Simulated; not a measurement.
# Field gradients of K2Cr2AsHO10 from run to run

Cell of run 1: a computed structure from the Materials Project (it need not be an observed phase), taken as it stands.

Space group P3_2 (No. 145); a = 7.8441, c = 14.7455 Å, γ = 120.00°.

```csv
site,Wyckoff,site symmetry,x,y,z
K1,3a,1,0.3540,0.2334,0.6800
K4,3a,1,0.7299,0.0574,0.8522
Cr7,3a,1,0.9132,0.6640,0.7638
Cr10,3a,1,0.3282,0.2380,0.9404
H,3a,1,0.2967,0.6323,0.6439
As,3a,1,0.2293,0.5422,0.8355
O19,3a,1,0.7474,0.5235,0.6900
O22,3a,1,0.8236,0.7575,0.8351
O25,3a,1,0.1008,0.8355,0.7103
O28,3a,1,0.9937,0.5164,0.8314
O31,3a,1,0.3423,0.5804,0.7358
O34,3a,1,0.3799,0.7301,0.9097
O37,3a,1,0.1660,0.3116,0.8814
O40,3a,1,0.1892,0.0410,0.9992
O43,3a,1,0.4564,0.1987,0.8650
O46,3a,1,0.4729,0.4146,0.0085
```

One atom of each set is listed.

All runs are DFT with the program (plane waves and PAW, scalar-relativistic unless spin–orbit coupling is named, Γ-centred meshes, Fermi–Dirac smearing where given) in this cell.

Run 1: PBE, atoms as given; 420 eV, 4×4×2 k-points, smearing 0.02 eV.
Run 2: r2SCAN, atoms as given; 500 eV, 4×4×2 k-points, smearing 0.02 eV.
Run 3: PBE, gradients read without the response of the cores, atoms as given; 420 eV, 4×4×2 k-points, smearing 0.02 eV.

```csv
run,Cr7 V_zz (η),Cr10 V_zz (η),As V_zz (η),O22 V_zz (η),O46 V_zz (η)
1,5.55 (0.20),5.64 (0.21),-9.22 (0.09),-4.94 (0.79),-5.47 (0.82)
```

The results of the other runs, out of order. V_zz in 10²¹ V/m²; 5 of the 16 sets of like atoms are followed.

```
result  Cr7 V_zz (η)  Cr10 V_zz (η)   As V_zz (η)  O22 V_zz (η)  O46 V_zz (η)
     A   4.91 (0.23)    4.98 (0.24)  -9.90 (0.11)  -5.30 (0.73)  -5.90 (0.73)
     B   5.74 (0.20)    5.83 (0.21)  -8.67 (0.09)  -5.09 (0.78)  -5.62 (0.80)
```

(1) Which result belongs to which run?

Answers

(1) A is run 2, B is run 3. Taken one at a time, the functional (r2SCAN with its higher cutoff) moves the tensors on these sites by up to 0.70 (largest principal value of the change, on As), the response of the cores by 0.54 (As).

In runs 1, 2, 3 the atoms aren't at the calculated equilibrium (largest force 0.75, 1.4, 0.75 eV/Å). The cell isn't the equilibrium one in run 2 (calculated pressure -5 GPa), and the entry's cell may itself be off.

Run times: 3 timed runs behind this (inputs of 48 atoms) took 4.5 to 9.1 min of wall time each, on one thread of Arm Neoverse V2. Launch command: `dft run input.yaml --threads 1 --pin off --max-ram 3072MiB --backend cpu --events-out ev --progress --plain --runs-dir out`. The hosts were shared, so the times are rough. The program was a development build.
